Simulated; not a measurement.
Li3ClO:

```
CELL_PARAMETERS angstrom
3.90834 0.00000 0.00000
0.00000 3.90834 0.00000
0.00000 0.00000 3.90834
ATOMIC_POSITIONS crystal
Cl 0.00000 0.00000 0.00000
O 0.50000 0.50000 0.50000
Li 0.50000 0.50000 0.00000
Li 0.50000 0.00000 0.50000
Li 0.00000 0.50000 0.50000
```

The cell comes from a database or a generator and needn't be the stable form of this composition.

```yaml
Program: an electronic-structure code
Task: relaxation of cell and atoms
Functional: PBEsol
Potentials_or_basis: built-in PAW
Cutoff: "420 eV (not typed: the program's choice for these potentials)"
k_mesh: 7 × 7 × 7
Occupations: fermi-dirac, width 0.05 eV
Spin: no spin polarisation
```

At the start: volume 11.94 Å³/atom.

Question: How do energy, volume and symmetry change on relaxing?

Answer: It ends after 7 steps and the volume is 11.32 Å³/atom (-5.2 %); space group Pm-3m (No. 221, to 0.05 Å).

Step by step:
| step | energy change (eV) | largest force (eV/Å) | volume (Å³) |
| --- | --- | --- | --- |
| 1 | 0.0000 | 0.0000 | 59.70 |
| 2 | -0.0221 | 0.0000 | 58.11 |
| 3 | -0.0302 | 0.0000 | 56.60 |
| 4 | -0.0301 | 0.0000 | 56.70 |
| 5 | -0.0268 | 0.0000 | 56.70 |
| 6 | -0.0270 | 0.0000 | 56.60 |
| 7 | -0.0269 | 0.0000 | 56.60 |

Final structure:
```yaml
crystal:
  lattice:
    - [3.83954, 0.00000, 0.00000]
    - [0.00000, 3.83954, 0.00000]
    - [0.00000, 0.00000, 3.83954]
  atoms:
    - { symbol: Cl, position: [0.00000, 0.00000, 0.00000] }
    - { symbol: O, position: [0.50000, 0.50000, 0.50000] }
    - { symbol: Li, position: [0.50000, 0.50000, 0.00000] }
    - { symbol: Li, position: [0.50000, 0.00000, 0.50000] }
    - { symbol: Li, position: [0.00000, 0.50000, 0.50000] }
```

Caveat: the plane-wave basis is chosen anew once the cell has moved, so the energies of steps on either side of that aren't comparable; the PAW data sets come from PBE, with cores solved anew for the run's functional, which leaves a small shift of forces and pressure.

Time and hardware: a run of the PBEsol cell relaxation behind this (5 atoms in its input) took 7.3 s of wall time on one thread of Intel Xeon at 2.3 GHz, with a peak memory of 0.35 GiB. Command: `dft run input.yaml --threads 1 --pin off --max-ram 3584MiB --backend cpu --events-out ev --progress --plain --runs-dir out`. The host was shared with other jobs. The program was a development build.
